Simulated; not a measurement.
# ThSi2 (P6/mmm): reference runs

How does ThSi2 come out in PBEsol? The cell is run as given and disturbed.

Everything below comes from runs of the program. Logs are shortened: lines on timing, memory, paths and dates and some standing lists are left out, and cuts for length are marked.

## (1) The structure

Symmetry: P6/mmm, No. 191, hexagonal system. The conventional cell has a = 3.985 Å, b = 3.985 Å, c = 4.220 Å, α = 90.00°, β = 90.00°, γ = 120.00°. Th (site symmetry 6/mmm) has 12 Si at 3.12 Å as nearest neighbours. Around Si (site symmetry -6m2) lie 3 Si at 2.30 Å.

## (2) Single point, PBEsol

File input.yaml:

```yaml
crystal:
  lattice:
    - [3.985, 0.0, 0.0]
    - [-1.9925, 3.4511112341, 0.0]
    - [0.0, 0.0, 4.22]
  atoms:
    - { symbol: Th, position: [0.0, 0.0, 0.0] }
    - { symbol: Si, position: [0.6666666667, 0.3333333333, 0.5] }
    - { symbol: Si, position: [0.3333333333, 0.6666666667, 0.5] }
hamiltonian:
  xc: pbesol
  pseudopotentials: { kind: paw }
kpoints:
  mp_grid: { grid: [8, 8, 6] }
scf:
  occupations: { method: fermi_dirac, width: 0.05 }
output:
  forces: true
  stress: true
  eigenvalues: true
```

Potentials or basis: built-in PAW.

The run is started by

```sh
> dft run input.yaml --threads 2 --pin off --max-ram 5632MiB --backend cpu --events-out ev --progress --plain --runs-dir out
```

Log:

```text
Warning: RAYON_NUM_THREADS=2 ignored (pool sized by the plan → 2); use --threads N
Engine: dft, aarch64-unknown-linux-gnu
Pseudopotentials: kind: paw
Pseudopotential: Th, paw, valence charge 12, recommended cutoff 420 eV (normal), Th.paw
Pseudopotential: Si, paw, valence charge 4, recommended cutoff 420 eV (normal), Si.paw
Functional definition: PBEsol
  exchange = pbesol_x
  correlation = pbesol_c
Crystal: 3 atoms, lattice volume = 58.036 Å³
Basis set: ecut = 420 eV, 1143 PW (Γ), exchange–correlation on 54×54×60 points (8 copies of the dense FFT grid, shifted against one another)
Bands: 14, of which v1, the nominal top of the filled ones, is band 10 counted from 1 (9 counted from 0)
Symmetry: 24 space group operations
Space group: P6/mmm (ITA 191), of the structure as read, at distance tolerance 3.9e-5 Å
k-points: 40 of 384
Non-local potential: Th, projectors of the file, l = 0: 3, l = 1: 2, l = 2: 2, l = 3: 3
Non-local potential: Si, projectors of the file, l = 0: 2, l = 1: 2, l = 2: 2
PAW form: soft (Blöchl's): semilocal exchange-correlation on the pseudo side does not see the compensation charge
PAW frozen core: Th, regenerated for the run's functional, and the local potential with it (the file was generated under x = pbe(κ = 0.804, μ = 0.2195149727645171), c = pbe(β = 0.06672455060314922))
PAW frozen core: Si, regenerated for the run's functional, and the local potential with it (the file was generated under x = pbe(κ = 0.804, μ = 0.2195149727645171), c = pbe(β = 0.06672455060314922))
PAW one-centre angular grid: Th, 590 points (default); XC on 64 Gauss nodes
PAW one-centre angular grid: Si, 110 points (default); XC on 64 Gauss nodes
Initial density: superposition of atomic densities (neutral atoms: chi_scale 0, normalization atom), corrected by the library's trained network
Initial wavefunctions: pseudopotential atomic-orbital guess
Functional: x = pbesol(κ = 0.804, μ = 0.12345679012345678), c = pbesol(β = 0.046)
SCF iter   1: F=—  HF=-14301.118272 eV  |F-HF|=—  |Δ(HF+E_count)|=         —  Δρ=3.88e-3  dr2=1.05e-2  ethr=1.77e-3  ⟨swp⟩=5.2  Hψ=7119  notcnv=0  defer=2
automatic band count: the SCF goes on with 18 bands, as 14 were too few: the levels above may hold too much charge
preconditioner: auto → none  [metal: Δε(μ)=0.041 eV  Ē_g=11.165 eV  σ=0.050 eV  W_gap=0.20  n_scr=8 (ndim 8)  ℏωp=20.7 eV  f_vac=0.000  D(μ)=1.35/eV (n_scr^D=8)  sad-step TF]
SCF iter   2: F=—  HF=-14301.116221 eV  |F-HF|=—  |Δ(HF+E_count)|=   2.05e-3  Δρ=2.23e-3  dr2=3.43e-3  ethr=5.27e-5  ⟨swp⟩=1.2  Hψ=1052  notcnv=0  defer=9
SCF iter   3: F=—  HF=-14301.116046 eV  |F-HF|=—  |Δ(HF+E_count)|=   1.76e-4  Δρ=1.24e-3  dr2=2.86e-3  ethr=1.71e-5  ⟨swp⟩=2.0  Hψ=1253  notcnv=0  defer=9
SCF iter   4: F=—  HF=-14301.115293 eV  |F-HF|=—  |Δ(HF+E_count)|=   7.53e-4  Δρ=1.95e-4  dr2=3.85e-5  ethr=1.43e-5  ⟨swp⟩=2.2  Hψ=1103  notcnv=0  defer=9
SCF iter   5: F=—  HF=-14301.115282 eV  |F-HF|=—  |Δ(HF+E_count)|=   1.05e-5  Δρ=8.42e-5  dr2=1.00e-5  ethr=1.92e-7  ⟨swp⟩=2.1  Hψ=974  notcnv=0  defer=10
SCF iter   6: F=—  HF=-14301.115280 eV  |F-HF|=—  |Δ(HF+E_count)|=   2.60e-6  Δρ=4.37e-5  dr2=2.46e-6  ethr=5.00e-8  ⟨swp⟩=2.5  Hψ=1028  notcnv=0  defer=10
SCF iter   7: F=—  HF=-14301.115279 eV  |F-HF|=—  |Δ(HF+E_count)|=   5.75e-7  Δρ=1.63e-5  dr2=3.16e-7  ethr=1.23e-8  ⟨swp⟩=2.6  Hψ=886  notcnv=0  defer=10
SCF iter   8: F=-14301.115279 eV  HF=-14301.115279 eV  |F-HF|=2.60e-10  |Δ(HF+E_count)|=   8.14e-8  Δρ=8.28e-7  dr2=4.36e-10  ethr=5.00e-10  ⟨swp⟩=8.5  Hψ=3323  notcnv=0
SCF 1 converged in 8 iterations: F = -14301.115279 eV  dr2 = 4.36e-10
SCF converged after 8 iterations
Free energy (F): -14301.115279 eV
Harris-Foulkes:  -14301.115279 eV  (|F-HF|=2.60e-10)
Internal energy: -14301.104357 eV  (E = F + TS)
E sigma→0 (E₀):  -14301.109818 eV
Entropy (-TS):   -0.010922 eV (-3.641 meV/atom)
Fermi energy:    13.913819 eV
--- Per-component energies (eV) ---
  E_band       = 40.585863
  E_kinetic    = 314.106474
  E_local      = -335.632837  (includes V_loc(G=0)·N_el)
  E_nonlocal   = 212.908152
  E_hartree    = 89.699077
  E_xc         = -499.448580
  E_vxc        = -276.910251  (∫ρ·V_xc dr)
  E_paw        = -12872.572791  (= ΣΔE_a)
  E_vpaw       = -53.284059  (= ΣTr[D̂ρ^β])
  E_aug_tail   = 0.000011  (compensation charges beyond the density's cutoff)
  E_ewald      = -1210.364314
  E_core_change = 0.200450  (= ΣΔE_core)
  E_smearing   = -0.010922  (= −TS)
  E_closure    = 0.000000  (closes the sum)
  Σ components = -14301.115279   (vs F -14301.115279, Δ=0.00e0)
--- Forces (eV/Å), atoms counted from 1 ---
  atom   1  Th    -0.00000000     0.00000000     0.00000000
  atom   2  Si    -0.00000000     0.00000000     0.00000000
  atom   3  Si     0.00000000    -0.00000000     0.00000000
  max |Σ_I F_I| component: 1.85e-17 eV/Å
--- Stress (GPa, compression-positive) ---
        5.783610       0.000000       0.000000
        0.000000       5.783610      -0.000000
       -0.000000      -0.000000      -1.066945
  P = ⅓ Tr σ = 3.5001 GPa (35.001 kbar)
--- Band table (eV; the first three rows and the last of 40) ---
  k-point 0: bands = ["-25.3284", "-3.4501", "-3.0288", "-3.0288", "1.7106", "10.4440", "10.4440", "11.5375", "11.6469", "12.4705", "14.2770", "14.2770", "15.6910", "15.6910", "16.8184", "16.8184", "17.1362", "17.4076"]
  k-point 1: bands = ["-25.3253", "-3.6699", "-3.0160", "-3.0160", "2.1718", "10.1305", "10.5595", "10.5595", "12.6664", "12.7964", "13.7518", "13.7518", "15.3140", "15.3140", "16.6563", "16.7491", "16.7491", "17.1377"]
  k-point 2: bands = ["-25.3190", "-4.0446", "-2.9901", "-2.9901", "3.1583", "8.6099", "10.8344", "10.8344", "12.9954", "12.9954", "13.2441", "14.1524", "14.5593", "14.5593", "15.3745", "16.7124", "16.7124", "16.9667"]
  k-point 39: bands = ["-25.2690", "-3.7108", "-3.7008", "-3.4662", "4.2074", "5.1686", "9.7094", "11.2952", "11.9116", "14.9241", "14.9813", "15.8499", "16.1292", "16.1568", "16.2973", "16.8130", "17.3187", "17.9757"]
```

Run time: 1.8 s. Hardware: 2 threads of Arm Neoverse V1, shared host; peak memory 0.35 GiB.

What came out:

```yaml
Free_energy: -14301.1153 eV
Pressure: 3.5 GPa
Band_gap_on_the_k_mesh: none (metal or under the smearing width)
```

Caveat: spin-orbit coupling is left out, which moves the levels of the heavy elements; the PAW data sets come from PBE, with cores solved anew for the run's functional, which leaves a small shift of forces and pressure.

## (3) Single point, PBEsol (atoms moved at random, drawn with an rms of 0.05 Å)

File input.yaml:

```yaml
crystal:
  lattice:
    - [3.985, 0.0, 0.0]
    - [-1.9925, 3.4511112341, 0.0]
    - [0.0, 0.0, 4.22]
  atoms:
    - { symbol: Th, position: [-0.002707, -0.013068, -0.010658] }
    - { symbol: Si, position: [0.673873, 0.329914, 0.497249] }
    - { symbol: Si, position: [0.341007, 0.671083, 0.494944] }
hamiltonian:
  xc: pbesol
  pseudopotentials: { kind: paw }
kpoints:
  mp_grid: { grid: [8, 8, 6] }
scf:
  occupations: { method: fermi_dirac, width: 0.05 }
output:
  forces: true
  stress: true
  eigenvalues: true
  write_density: true
  write_potential: true
  elf: true
  volumetric_format: npy
```

Potentials or basis: built-in PAW.

The run is started by

```sh
> dft run input.yaml --threads 2 --pin off --max-ram 5632MiB --backend cpu --events-out ev --progress --plain --runs-dir out
```

Wall time 17 s (2 threads of Arm Neoverse V1, shared host); peak memory 0.6 GiB.

It converged, with:

* Free energy: -14301.0988 eV
* Pressure: 3.6 GPa
* Largest force: 0.475 eV/Å
* Band gap on the k mesh: none (metal or under the smearing width)

Forces in eV/Å, atoms in the order of the input:
```
Th   0.073  0.253  0.336
Si  -0.178  0.185 -0.183
Si   0.105 -0.437 -0.153
```

Stress tensor (GPa, compression positive):
```
 5.29  0.30  0.03
 0.30  6.57  0.09
 0.03  0.09 -0.92
```

Levels at points of the mesh, in eV from the Fermi level:
| k point | band 6 | band 7 | band 8 | band 9 | band 10 | band 11 | band 12 | band 13 | band 14 | band 15 |
| --- | --- | --- | --- | --- | --- | --- | --- | --- | --- | --- |
| (0.00, 0.00, 0.00) | -3.54 | -3.39 | -2.44 | -2.20 | -1.44 | 0.29 | 0.43 | 1.77 | 1.79 | 2.87 |
| (0.00, 0.00, -0.50) | -6.06 | -3.00 | -2.82 | -1.29 | -1.13 | 0.14 | 0.23 | 0.28 | 0.39 | 1.35 |
| (0.00, -0.50, 0.00) | -8.87 | -3.65 | -3.47 | -3.02 | -0.53 | 1.25 | 1.45 | 1.95 | 2.17 | 2.72 |
| (0.00, -0.50, -0.50) | -7.47 | -4.76 | -3.84 | -1.56 | -0.25 | 1.98 | 2.24 | 2.37 | 2.60 | 2.63 |
| (-0.50, 0.00, 0.00) | -8.80 | -3.70 | -3.51 | -3.04 | -0.47 | 1.27 | 1.44 | 1.95 | 2.19 | 2.72 |
| (-0.50, 0.00, -0.50) | -7.36 | -4.78 | -3.79 | -1.59 | -0.30 | 1.97 | 2.23 | 2.37 | 2.60 | 2.64 |
| (-0.50, -0.50, 0.00) | -8.73 | -3.76 | -3.55 | -3.05 | -0.42 | 1.28 | 1.43 | 1.96 | 2.22 | 2.72 |
| (-0.50, -0.50, -0.50) | -7.27 | -4.80 | -3.75 | -1.62 | -0.33 | 1.96 | 2.22 | 2.37 | 2.60 | 2.64 |

Caveat: spin-orbit coupling is left out, which moves the levels of the heavy elements; the PAW data sets come from PBE, with cores solved anew for the run's functional, which leaves a small shift of forces and pressure.
